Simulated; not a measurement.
## Lattice dynamics at Γ of CdO₂ (Pa-3)

Perturbation theory with PBEsol in a plane-wave code on the PBEsol cell, ground state and force constants on a 4×4×4 mesh. Spin-unpolarised throughout; all numbers are computed.

The symmetry is Pa-3 (No. 205, cubic); conventional cell a = 5.299 Å, 12.40 Å³ an atom. Cd has 6 O at 2.30 Å; O has 1 O at 1.48 Å and 3 Cd at 2.30 Å.

```
CELL_PARAMETERS angstrom
5.29927 0.00000 0.00000
0.00000 5.29927 0.00000
0.00000 0.00000 5.29927
ATOMIC_POSITIONS crystal
Cd 0.50000 0.00000 0.00000
Cd 0.00000 0.00000 0.50000
Cd 0.00000 0.50000 0.00000
Cd 0.50000 0.50000 0.50000
O 0.08055 0.41945 0.58055
O 0.41945 0.58055 0.08055
O 0.58055 0.08055 0.41945
O 0.91945 0.91945 0.91945
O 0.08055 0.08055 0.08055
O 0.41945 0.91945 0.58055
O 0.58055 0.41945 0.91945
O 0.91945 0.58055 0.41945
```

Optical modes without the longitudinal term:
```
ω (cm⁻¹)  degeneracy  IR intensity, summed over the level ((D/Å)²/amu)
      79           2                                              0.00
      80           3                                              0.48
      93           1                                              0.00
     133           3                                              1.14
     222           3                                             36.35
     228           1                                              0.00
     300           3                                             24.69
     318           2                                              0.00
     338           3                                              0.00
     352           3                                              3.63
     352           2                                              0.00
     398           3                                              0.00
     858           3                                              0.00
     862           1                                              0.00
```

The zone-centre optical frequencies run from 79 to 862 cm⁻¹, none imaginary (the rest of the zone wasn't tested). The long-range field leaves the highest mode where it is. Of the real levels 5 are infrared active, the strongest at 222 cm⁻¹.

The electronic dielectric tensor ε∞ is 4.58 in all directions. With the ions relaxed, ε⁰ is 10.2 in all directions. Born charges, averaged over directions: Cd +2.42, O -1.21 e. The program notes that the ground state's band table doesn't vouch for all the bands that the response reads.

For comparison, on the r2SCAN cell the mean ε∞ is 3.91 with r2SCAN (ground state on 4×4×4; least gap 1.90 eV in its run on 6×6×6 and the special points).

The runs are scalar-relativistic, without spin-orbit coupling.

Cost: 7 timed runs behind this took 10 to 83 s of wall time each (median 38 s), on one NVIDIA H100 GPU, with 2 threads of AMD EPYC 7R13 (Zen 3). Of these: r2SCAN single point (12 atoms), 10 s; PBE band structure (12 atoms), 26 s; PBEsol relaxation (12 atoms), 32 s; r2SCAN relaxation (12 atoms), 38 s; PBE relaxation (12 atoms), 46 s; PBEsol phonon run, 83 s. The times give a sense of scale, and aren't a controlled comparison. The hosts were shared, so the times are rough. The program was a development build.
